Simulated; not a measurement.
AlH2Pb3OF9: a run for the field gradients

```yaml
crystal:
  lattice:
    - [5.6637, 0.0, 0.0]
    - [-0.0699233844, 5.8654832308, 0.0]
    - [-0.8906169291, -1.937865952, 12.5238026912]
  atoms:
    - { symbol: Al, position: [0.8027153135, 0.6190348522, 0.3099582317] }
    - { symbol: Al, position: [0.1972846865, 0.3809651478, 0.6900417683] }
    - { symbol: H, position: [0.6014497497, 0.3383229795, 0.5707818561] }
    - { symbol: H, position: [0.3985502503, 0.6616770205, 0.4292181439] }
    - { symbol: H, position: [0.8309215965, 0.2584061647, 0.5127124788] }
    - { symbol: H, position: [0.1690784035, 0.7415938353, 0.4872875212] }
    - { symbol: Pb, position: [0.3133832901, 0.1210480773, 0.3670825273] }
    - { symbol: Pb, position: [0.6866167099, 0.8789519227, 0.6329174727] }
    - { symbol: Pb, position: [0.7551729488, 0.055218801, 0.1204512601] }
    - { symbol: Pb, position: [0.2448270512, 0.944781199, 0.8795487399] }
    - { symbol: Pb, position: [0.2701527875, 0.5121017382, 0.1164699701] }
    - { symbol: Pb, position: [0.7298472125, 0.4878982618, 0.8835300299] }
    - { symbol: O, position: [0.6614896803, 0.2182034343, 0.516062389] }
    - { symbol: O, position: [0.3385103197, 0.7817965657, 0.483937611] }
    - { symbol: F, position: [0.0649167191, 0.7670731395, 0.2729878065] }
    - { symbol: F, position: [0.9350832809, 0.2329268605, 0.7270121935] }
    - { symbol: F, position: [0.7295534853, 0.5166395503, 0.1661081524] }
    - { symbol: F, position: [0.2704465147, 0.4833604497, 0.8338918476] }
    - { symbol: F, position: [0.8744737982, 0.7151756108, 0.4505714161] }
    - { symbol: F, position: [0.1255262018, 0.2848243892, 0.5494285839] }
    - { symbol: F, position: [0.5204585193, 0.4909162567, 0.3373584385] }
    - { symbol: F, position: [0.4795414807, 0.5090837433, 0.6626415615] }
    - { symbol: F, position: [0.6394581073, 0.8822565353, 0.2938670647] }
    - { symbol: F, position: [0.3605418927, 0.1177434647, 0.7061329353] }
    - { symbol: F, position: [0.9563163121, 0.3505764648, 0.3109990846] }
    - { symbol: F, position: [0.0436836879, 0.6494235352, 0.6890009154] }
    - { symbol: F, position: [0.5033703171, 0.2410221309, 0.989045605] }
    - { symbol: F, position: [0.4966296829, 0.7589778691, 0.010954395] }
    - { symbol: F, position: [0.0030579067, 0.2486571081, 0.9953795616] }
    - { symbol: F, position: [0.9969420933, 0.7513428919, 0.0046204384] }
    - { symbol: F, position: [0.3363090888, 0.129633598, 0.1732894663] }
    - { symbol: F, position: [0.6636909112, 0.870366402, 0.8267105337] }
kpoints:
  mp_grid: { grid: [4, 4, 2] }
scf:
  occupationss: { method: fermi_dirac, width: 0.02 }
  max_iter: 80
hamiltonian:
  xc: pbe
  pseudopotentials: { kind: paw }
output:
  forces: true
  stress: true
  populations: true
  efg:
    quadrupole_moments_barn: { Al: 0.1466, H: 0.00285783, O: -0.02558 }
    contact_densities: true
```

```sh
dft run input.yaml --threads 4 --pin off --max-ram 8192MiB --backend cpu --events-out ev --progress --plain --runs-dir out
```

(1) What happens when this input is run?

## Answers

(1) The input was rejected before any iteration. The input holds a misspelt key. The program says:

```
Error: YAML parse error: error: line 42 column 3: unknown field `occupationss`, expected one of max_iter, algorithm, n_extra_bands, self_checks, convergence, lower_state_search, omitted_lower_state_checks, lower_solution_reach, mixing, occupations, eigensolver, initial_density, exx
  --> <input>:42:3
   |
40 |   mp_grid: { grid: [4, 4, 2] }
41 | scf:
42 |   occupationss: { method: fermi_dirac, width: 0.02 }
   |   ^ unknown field `occupationss`, expected one of max_iter, algorithm, n_extra_bands, self_checks, convergence, lower_state_search, omitted_lower_state_checks, lower_solution_reach, mixing, occupations, eigensolver, initial_density, exx
43 |   max_iter: 80
44 | hamiltonian:
   |
```

Against a sound input the change was `scf.occupations`: occupations → occupationss; `scf.max_iter`: not typed → 80.

With the sound settings the run converges and gives V_zz (10²¹ V/m²) Al 0.36 (η 0.54), H3 3.10 (η 0.12), H5 3.25 (η 0.11), Pb7 -10.32 (η 0.29), Pb9 -4.99 (η 0.65), Pb11 -8.04 (η 0.70), among others; a site carries the number of its first atom in the input. These hold for the positions as typed, which a relaxation reached. Spin–orbit coupling is left out, which by the program's warning shifts gradients at and beside heavy atoms such as Pb by some per cent, and by up to a factor of two. The lattice is static: at room temperature water may turn and average the couplings of its hydrogen. The database positions were far from equilibrium, so the relaxed structure may not be the compound's real one.
